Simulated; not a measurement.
# Property card for Mn2Ga5

Level of theory: DFT PBEsol, scalar-relativistic, plane waves, PAW.

Plane waves to 420 eV, a k mesh through Γ of 4×4×14 on the computed 14-atom cell and Gaussian smearing (0.10 eV); collinear spin from starting moments 2.33 2.33 2.33 2.33 0 0 0 0 0 0 0 0 0 0 μB.

The structure is relaxed at this level of theory with its symmetry kept.

```cif
data_structure
_symmetry_space_group_name_H-M 'P 1'
_symmetry_Int_Tables_number 1
_cell_length_a 8.6549
_cell_length_b 8.6549
_cell_length_c 2.6471
_cell_angle_alpha 90.000
_cell_angle_beta 90.000
_cell_angle_gamma 90.000
_cell_volume 198.29
loop_
_atom_site_label
_atom_site_type_symbol
_atom_site_fract_x
_atom_site_fract_y
_atom_site_fract_z
_atom_site_occupancy
Mn1 Mn 0.67822 0.17822 0.50000 1
Mn2 Mn 0.82178 0.67822 0.50000 1
Mn3 Mn 0.32178 0.82178 0.50000 1
Mn4 Mn 0.17822 0.32178 0.50000 1
Ga1 Ga 0.50000 0.00000 0.00000 1
Ga2 Ga 0.00000 0.50000 0.00000 1
Ga3 Ga 0.20564 0.06418 0.00000 1
Ga4 Ga 0.93582 0.20564 0.00000 1
Ga5 Ga 0.79436 0.93582 0.00000 1
Ga6 Ga 0.06418 0.79436 0.00000 1
Ga7 Ga 0.70564 0.43582 0.00000 1
Ga8 Ga 0.43582 0.29436 0.00000 1
Ga9 Ga 0.29436 0.56418 0.00000 1
Ga10 Ga 0.56418 0.70564 0.00000 1
```

```
Space group                                                       : P4/mbm (No. 127)
Volume per atom                                                   : 14.16 Å³
Formation energy from the elements' standard states (uncorrected) : -0.139 eV/atom
Kohn–Sham band gap                                                : none (metal)
Density of states at the Fermi level                              : 6.35 states/eV per cell
Löwdin character within 0.5 eV of the Fermi level                 : Mn 3d 64 %, Ga 4p 26 %
Bulk modulus                                                      : 116 GPa
Its pressure derivative                                           : 5.0
Total moment                                                      : 8.13 μB per cell
Site moments (μB; atoms counted from 1 over the whole cell)       : Mn (atom 1) 2.11, Mn (atom 2) 2.11, Mn (atom 3) 2.11, Mn (atom 4) 2.11, Ga (atom 5) -0.04, Ga (atom 6) -0.04, Ga (atom 7) -0.04, Ga (atom 8) -0.04, Ga (atom 9) -0.04, Ga (atom 10) -0.04, Ga (atom 11) -0.04, Ga (atom 12) -0.04, Ga (atom 13) -0.04, Ga (atom 14) -0.04
```

Only this magnetic start was tried.

Cost: 9 runs of about 60 core-minutes in all, on AMD EPYC 9R45 (Zen 5) (shared hosts).